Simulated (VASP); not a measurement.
# LiF: 2 changes to a working input (self-consistent run)

LiF, I4mm (no. 107), 2 atoms in the cell. PBE; PAW potentials F, Li_sv (PBE set).

The cell is changed on purpose: last atom moved by 0.04 Å along z, cell strained by +1.0% along z.

This input works:

INCAR:
```
SYSTEM = LiF
ADDGRID  = .FALSE.      
ALGO     = Normal         ! electronic algorithm
EDIFF    = 1E-6           ! SCF threshold, eV
EFERMI   = MIDGAP       
ENCUT    = 650            ! plane-wave cutoff, eV
GGA      = PE             ! functional
GGA_COMPAT= .FALSE.      
ISIF     = 2              ! what is computed and relaxed
ISMEAR   = 0              ! smearing method
LASPH    = .TRUE.         ! aspherical terms in the spheres
LCHARG   = .FALSE.        ! write CHGCAR
LREAL    = .FALSE.        ! projectors in reciprocal space
LWAVE    = .FALSE.        ! write WAVECAR
NELM     = 120            ! most SCF steps
PREC     = Accurate       ! precision mode
SIGMA    = 0.03           ! smearing width, eV
```

KPOINTS:
```
Automatic mesh
0
Gamma
  9 9 9
  0 0 0
```

POSCAR:
```
LiF
1.0
    0.0000000000      2.0140000000      2.0341400000
    2.0140000000      0.0000000000      2.0341400000
    2.0140000000      2.0140000000      0.0000000000
F Li
1 1
Direct
    0.5000000000      0.5000000000      0.5000000000
    0.0099304900      0.0099304900     -0.0099304900
```

Commands:
```
cat potpaw_PBE.64/F/POTCAR potpaw_PBE.64/Li_sv/POTCAR > POTCAR
mpirun -np 1 vasp_std > vasp.out
```

Change A:

k mesh: 9 × 9 × 9 becomes 1 × 1 × 1.

```
- ISMEAR = 0
+ ISMEAR = -5
```

Change B:

k mesh: 9 × 9 × 9 becomes 1 × 1 × 1.

How does each of the changed runs end?

## Answer

- A: VASP stops with «IBZKPT: tetrahedron method fails for NKPT<4. NKPT = 1». Tetrahedra on too few k points.
- B: The run ends normally, but its results are wrong: stress off by up to 77.994 GPa. One k point for a small cell.

The tetrahedron method (ISMEAR = -5 or -4) interpolates between k points, and needs at least four that differ by symmetry.
A small cell has a large Brillouin zone, which one k point can't stand for.

The working inputs serve as the yardstick here. Their own meshes and cutoffs needn't be converged.
